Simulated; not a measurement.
# Co2Ge: strain energy, fitted

Co2Ge, P6_3/mmc, a = 3.999 Å, c = 5.008 Å. The structure is a Materials Project entry; whether it is the stable form wasn't checked. The program: PBE, PAW, 420 eV, Γ-centred 12×12×8 mesh on 6 atoms, Gaussian smearing 0.10 eV; no spin polarisation. Series: uniaxial strain along a, with b, c and atoms relaxed; x is the strain in per cent. y is the free energy over the unstrained cell, V0 = 11.561 Å³/atom.

```tsv
x (%)	y (meV/atom)
-2.0	?
-1.0	0.44
0.0	0.00
1.0	0.49
2.0	2.02
3.0	4.68
```

**Question.** Fit y = c2 x² + c3 x³ to the other rows, turn c2 into a modulus, and predict the missing energy.

**Answer.** Least squares on the rows shown. y = 0.4681 x² + 0.01743 x³. In eV per unit strain² c2 is 4.681; this is Young's modulus along the axis (E = ½ Y V0 ε²): 2 × 4.681 × 160.2 / (11.561) = 130 GPa. At x = -2.0 the fit asked for gives 1.73 meV/atom. The run gave 1.70 meV/atom, so the fit is 0.03 meV/atom too high, a small miss on the scale of the series. The form still works here, 25 % of the fitted range beyond its end.

Spin polarisation was left out, and a magnetic state may lie lower.

Wall times with 6 atoms in the input, where recorded: PBE single point, 15 s on one thread of AMD EPYC 7R43 (Zen 3); PBE cell relaxation (5 runs), 3.3 to 5.3 min each on one thread of Intel Xeon 6975P-C (Granite Rapids). Each time covers all that its run computed. The hosts were shared, so the times are rough. The program was a development build.
